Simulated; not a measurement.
# TaRu: one cell under several functionals

How much do pressure and electronic structure of TaRu hang on the functional? The cell is held and solved under LDA, PBEsol, r²SCAN. Some runs scale the volume too.

Computed with an electronic-structure code (DFT, scalar-relativistic, functionals as named in each step, unless a step's input says otherwise).

## 1. The starting structure

The structure is tetragonal, space group P4/mmm (No. 123). Conventional cell: a = 3.053 Å, b = 3.053 Å, c = 3.389 Å, α = 90.00°, β = 90.00°, γ = 90.00°. Ta (site symmetry 4/mmm) is surrounded by 8 Ru at 2.74 Å and 4 Ta at 3.05 Å. Ru (site symmetry 4/mmm) is surrounded by 8 Ta at 2.74 Å and 4 Ru at 3.05 Å.

As a file:

```cif
data_structure
_symmetry_space_group_name_H-M 'P 1'
_symmetry_Int_Tables_number 1
_cell_length_a 3.0530
_cell_length_b 3.0530
_cell_length_c 3.3890
_cell_angle_alpha 90.000
_cell_angle_beta 90.000
_cell_angle_gamma 90.000
_cell_volume 31.59
loop_
_atom_site_label
_atom_site_type_symbol
_atom_site_fract_x
_atom_site_fract_y
_atom_site_fract_z
_atom_site_occupancy
Ta1 Ta 0.50000 0.50000 0.50000 1
Ru1 Ru 0.00000 0.00000 0.00000 1
```

Atoms are numbered in the order of the input: Ta1, Ru2.

## 2. LDA, LAPW

input.yaml reads:

```yaml
crystal:
  lattice:
    - [3.053, 0.0, 0.0]
    - [0.0, 3.053, 0.0]
    - [0.0, 0.0, 3.389]
  atoms:
    - { symbol: Ta, position: [0.5, 0.5, 0.5] }
    - { symbol: Ru, position: [0.0, 0.0, 0.0] }
kpoints:
  mp_grid: { grid: [11, 11, 10] }
  band_path:
    path:
      - [0.0, 0.0, 0.0]
      - [0.0, 0.5, 0.0]
      - [0.5, 0.5, 0.0]
      - [0.0, 0.0, 0.0]
      - [0.0, 0.0, 0.5]
      - [0.0, 0.5, 0.5]
      - [0.5, 0.5, 0.5]
      - [0.0, 0.0, 0.5]
      - [0.0, 0.5, 0.0]
    npoints: 5
scf:
  occupations: { method: fermi_dirac, width: 0.05 }
hamiltonian:
  xc: lda
  pseudopotentials: { kind: all_electron, lapw: { basis_error: 0.0005 } }
output:
  forces: true
  stress: true
  eigenvalues: true
```

Started as:

```bash
dft run input.yaml --threads 1 --pin off --max-ram 2048MiB --backend cpu --events-out ev --progress --plain --runs-dir out
```

## 3. LDA, PAW

input.yaml, as its differences from that of step 2:

```diff
@@ -26,3 +26,3 @@
   xc: lda
-  pseudopotentials: { kind: all_electron, lapw: { basis_error: 0.0005 } }
+  pseudopotentials: { kind: paw }
 output:
@@ -31 +31,2 @@
   eigenvalues: true
+  efg: { contact_densities: true }
```

## 4. PBEsol, LAPW

input.yaml, as its differences from that of step 3:

```diff
@@ -25,4 +25,4 @@
 hamiltonian:
-  xc: lda
-  pseudopotentials: { kind: paw }
+  xc: pbesol
+  pseudopotentials: { kind: all_electron, lapw: { basis_error: 0.0005 } }
 output:
@@ -31,2 +31 @@
   eigenvalues: true
-  efg: { contact_densities: true }
```

## 5. PBEsol, PAW

input.yaml, as its differences from that of step 4:

```diff
@@ -26,3 +26,3 @@
   xc: pbesol
-  pseudopotentials: { kind: all_electron, lapw: { basis_error: 0.0005 } }
+  pseudopotentials: { kind: paw }
 output:
@@ -31 +31,2 @@
   eigenvalues: true
+  efg: { contact_densities: true }
```

## 6. PBEsol, LAPW, volume × 0.96

input.yaml reads:

```yaml
crystal:
  lattice:
    - [3.0117381852, 0.0, 0.0]
    - [0.0, 3.0117381852, 0.0]
    - [0.0, 0.0, 3.343197088]
  atoms:
    - { symbol: Ta, position: [0.5, 0.5, 0.5] }
    - { symbol: Ru, position: [0.0, 0.0, 0.0] }
kpoints:
  mp_grid: { grid: [11, 11, 10] }
scf:
  occupations: { method: fermi_dirac, width: 0.05 }
hamiltonian:
  xc: pbesol
  pseudopotentials: { kind: all_electron, lapw: { basis_error: 0.0005 } }
output:
  forces: true
  stress: true
  eigenvalues: true
```

## 7. PBEsol, PAW, volume × 0.96

input.yaml, as its differences from that of step 6:

```diff
@@ -14,3 +14,3 @@
   xc: pbesol
-  pseudopotentials: { kind: all_electron, lapw: { basis_error: 0.0005 } }
+  pseudopotentials: { kind: paw }
 output:
@@ -19 +19,6 @@
   eigenvalues: true
+  efg: { contact_densities: true }
+  write_density: true
+  write_potential: true
+  elf: true
+  volumetric_format: npy
```

## 8. r²SCAN, LAPW

input.yaml reads:

```yaml
crystal:
  lattice:
    - [3.053, 0.0, 0.0]
    - [0.0, 3.053, 0.0]
    - [0.0, 0.0, 3.389]
  atoms:
    - { symbol: Ta, position: [0.5, 0.5, 0.5] }
    - { symbol: Ru, position: [0.0, 0.0, 0.0] }
kpoints:
  mp_grid: { grid: [11, 11, 10] }
  band_path:
    path:
      - [0.0, 0.0, 0.0]
      - [0.0, 0.5, 0.0]
      - [0.5, 0.5, 0.0]
      - [0.0, 0.0, 0.0]
      - [0.0, 0.0, 0.5]
      - [0.0, 0.5, 0.5]
      - [0.5, 0.5, 0.5]
      - [0.0, 0.0, 0.5]
      - [0.0, 0.5, 0.0]
    npoints: 5
scf:
  occupations: { method: fermi_dirac, width: 0.05 }
hamiltonian:
  xc: r2scan
  pseudopotentials: { kind: all_electron, lapw: { basis_error: 0.0005 } }
output:
  forces: true
  stress: true
  eigenvalues: true
```

## 9. r²SCAN, PAW

input.yaml, as its differences from that of step 8:

```diff
@@ -26,3 +26,3 @@
   xc: r2scan
-  pseudopotentials: { kind: all_electron, lapw: { basis_error: 0.0005 } }
+  pseudopotentials: { kind: paw }
 output:
@@ -31 +31,2 @@
   eigenvalues: true
+  efg: { contact_densities: true }
```

(Steps that only read results are left out.)

**Question.** What will these runs give? Wanted: pressure, LDA; pressure, PBEsol; pressure, r²SCAN; pressure, PBEsol, LAPW, volume × 0.96.

As calculated:

```
                             quantity       value
                 pressure, LDA (LAPW)  -10.31 GPa
              pressure, PBEsol (LAPW)   -4.90 GPa
              pressure, r²SCAN (LAPW)   -0.94 GPa
pressure, PBEsol, LAPW, volume × 0.96    6.27 GPa
```

**Reading.** LAPW pressures run LDA (-10.3 GPa) < PBEsol (-4.9 GPa) < r²SCAN (-0.9 GPa); a lower pressure means a smaller equilibrium volume. A straight line through the two PBEsol volumes puts zero pressure near 15.52 Å³/atom. Over the pairs set side by side here (LDA, PBEsol, PBEsol, r²SCAN), PAW stays within 0.15 GPa of LAPW. Spin-orbit coupling is left out, though the cell holds Ta; in elements this heavy it can shift bands and gaps by tenths of an eV.

Run times: 8 timed runs behind this (inputs of 2 atoms) took 6.5 to 93 s of wall time each (median 44 s), on one thread of AMD EPYC 7R43 (Zen 3). The hosts were shared, and the program was a development build.
